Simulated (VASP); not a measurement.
Runs of VASP 6.6.1 on TiPd. Symmetry: R3m, No. 160, trigonal system. Conventional cell: a = 4.497 Å, b = 4.497 Å, c = 5.508 Å, α = 90.00°, β = 90.00°, γ = 120.00°. Around Ti (site symmetry 3m) lie 8 Pd at 2.67 to 2.84 Å. Pd (site symmetry 3m) is surrounded by 8 Ti at 2.67 to 2.84 Å. 

```csv
cell,further INCAR settings,gap on the mesh (eV),pressure (GPa),largest force (eV/Å)
"all Ti atoms moved +0.087 Å, as atom 1 towards its neighbour atom 2 (Pd) at 2.754 Å",ALGO = Fast; EDIFF = 1e-07; NBANDS = 18,none,-11.0,0.21
"all Ti atoms moved +0.075 Å, as atom 1 towards its neighbour atom 2 (Pd) at 2.754 Å",ALGO = Fast; EDIFF = 1e-06; NBANDS = 18,none,(b),0.18
"all Ti atoms moved -0.050 Å, as atom 1 towards its neighbour atom 2 (Pd) at 2.754 Å",ALGO = Fast; EDIFF = 1e-06; NBANDS = 18,none,-11.2,0.12
"all Ti atoms moved +0.025 Å, as atom 1 towards its neighbour atom 2 (Pd) at 2.754 Å",ALGO = Fast; EDIFF = 1e-07; NBANDS = 18,none,-11.3,(a)
```

Alike in all rows: task single point; level LDA; potentials or basis VASP PAW LDA potentials, release 64 (Ti_sv, Pd); no spin polarisation; k mesh 16 × 16 × 16; cutoff (eV) 520; smearing gaussian 0.15 eV.

Estimate the missing entries.

(a) 0.06; (b) -11.1.

A k mesh can miss the band edges, and the runs leave out spin-orbit coupling on Pd.

A gap of «none» marks a metal or a gap under the smearing width.

Cost: 4 timed runs behind this (LDA single point; inputs of 2 atoms) took 1.7 to 2.2 min of wall time each, on one MPI rank of Intel Xeon 6975P-C (Granite Rapids). Launch command: `mpirun -np 1 vasp_std > vasp.out`. The hosts were shared, so the times are rough.
